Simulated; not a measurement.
## Several inputs for WO₃

Cell: a COD entry.

```xyz
16
Lattice="5.2885 0.0000 0.0000 0.0000 5.2885 0.0000 0.0000 0.0000 7.8626" Properties=species:S:1:pos:R:3 pbc="T T T"
W     2.6442    0.0000    2.2267
W     0.0000    2.6442    1.7046
W     0.0000    2.6442    5.6359
W     2.6442    0.0000    6.1580
O     1.1904    4.0981    1.9656
O     3.8347    3.8347    1.9656
O     4.0981    1.1904    1.9656
O     1.4538    1.4538    1.9656
O     1.4538    3.8347    5.8969
O     4.0981    4.0981    5.8969
O     3.8347    1.4538    5.8969
O     1.1904    1.1904    5.8969
O     2.6442    0.0000    0.0236
O     0.0000    2.6442    3.9077
O     0.0000    2.6442    7.8390
O     2.6442    0.0000    3.9549
```

Sites (sets of like atoms) are named by element and the number of their first atom in this list.

Reference run. All values are calculated (DFT, PBE, plane waves and PAW, scalar-relativistic, 420 eV cutoff, Γ-centred 5×5×3 k-points, Fermi–Dirac smearing 0.02 eV), not measured.

It gives V_zz (10²¹ V/m²) W 18.82 (η 0.00), O5 4.65 (η 0.41), among others. Each of these runs changes the input as listed (caps on SCF iterations aside):

A. total_charge: not typed → 1; scf.convergence.dr2_threshold: not typed → 1e-06; hamiltonian.xc: pbe → revpbe
B. hamiltonian.hubbard: not typed → {sites: [{species: W, l: d, u_eff: 2.0}], double_counting: fll}; scf.algorithm: not typed → direct_min

Problem. Which of these changes matter for the gradients?

Solution. 

| run | W V_zz (η) | O5 V_zz (η) | largest change of a gradient tensor, all atoms | note |
| --- | --- | --- | --- | --- |
| A | 16.66 (0.00) | -4.30 (0.55) | 2.35 | converged; another functional; cell charge +1 on a uniform background; no gap left; on O5 the largest value lies along another axis; odd number of electrons without spin polarisation |
| B | 18.34 (0.00) | 4.87 (0.33) | 0.49 | converged |

Run A moves them most, on O5 (V_zz from 4.65 to -4.30); against its own size the tensor moves most on O13 among sites above 0.3 (by 0.72, V_zz from 1.24 to 0.52).

Run A changes total_charge, scf.convergence.dr2_threshold, hamiltonian.xc together, so the table can't tell their shares apart.

In run B the shift comes from hamiltonian.hubbard: the other keys steer the path to self-consistency or leave the density as it is.

On the reference run: The calculated pressure of 7 GPa (PBE) comes largely from the unrelaxed atoms: it is 2.1 GPa once they are relaxed in the same cell. The largest force is 1.1 eV/Å, so the atoms aren't at the calculated equilibrium and relaxing them would move these values. Without spin–orbit coupling the gradients at and beside W can be off by some per cent, at some sites by more.

Run times: 4 timed runs behind this (inputs of 16 atoms) needed 8.3 to 32 s of wall time each, on 4 threads of Intel Xeon Platinum 8259CL (Skylake/Cascade Lake). Launch command: `dft run input.yaml --threads 4 --pin off --max-ram 8192MiB --backend cpu --events-out ev --progress --plain --runs-dir out`. The hosts were shared, so the times are rough. The program was a development build.
